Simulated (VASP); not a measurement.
The system is InTe.

```
Te In
1.0
     0.00000    3.08000    3.08000
     3.08000    0.00000    3.08000
     3.08000    3.08000    0.00000
Te In
1 1
Direct
  0.50000 0.50000 0.50000
  0.00000 0.00000 0.00000
```

```yaml
Program: VASP 6.6.1
Task: relaxation of cell and atoms
Functional: B3LYP
Potentials_or_basis: VASP PAW PBE potentials, release 64 (Te, In_d)
Cutoff: 600 eV
k_mesh: 4 × 4 × 4
Occupations: fermi-dirac, width 0.05 eV
Spin: no spin polarisation
```

At the start: pressure 4.4 GPa; volume 29.22 Å³/atom.

How do energy, volume and symmetry change on relaxing?

Over 3 steps the energy falls by 34.6 meV/atom and the volume is 31.99 Å³/atom (+9.5 %); space group Fm-3m (No. 225, to 0.05 Å).

The path:
```csv
step,energy change (eV),largest force (eV/Å),pressure (GPa),volume (Å³)
1,0.0000,0.0000,4.36,58.44
2,-0.0657,0.0000,-0.78,65.43
3,-0.0692,0.0000,-0.03,63.99
```

Final structure:
```cif
data_structure
_symmetry_space_group_name_H-M 'P 1'
_symmetry_Int_Tables_number 1
_cell_length_a 4.4896
_cell_length_b 4.4896
_cell_length_c 4.4896
_cell_angle_alpha 60.000
_cell_angle_beta 60.000
_cell_angle_gamma 60.000
_cell_volume 63.99
loop_
_atom_site_label
_atom_site_type_symbol
_atom_site_fract_x
_atom_site_fract_y
_atom_site_fract_z
_atom_site_occupancy
Te1 Te 0.50000 0.50000 0.50000 1
In1 In 0.00000 0.00000 0.00000 1
```

Caveat: the k mesh is coarse (spacing up to 0.44 Å⁻¹), so the values aren't converged, least of all with exact exchange; the PAW data sets were made with another functional, which shifts forces and pressure a little.

Timing: the B3LYP cell relaxation behind this (2 atoms in its input) took 7.5 min (wall time) on one MPI rank of Intel Xeon 6975P-C (Granite Rapids). Command: `mpirun -np 1 vasp_std > vasp.out`. The host was shared with other jobs.
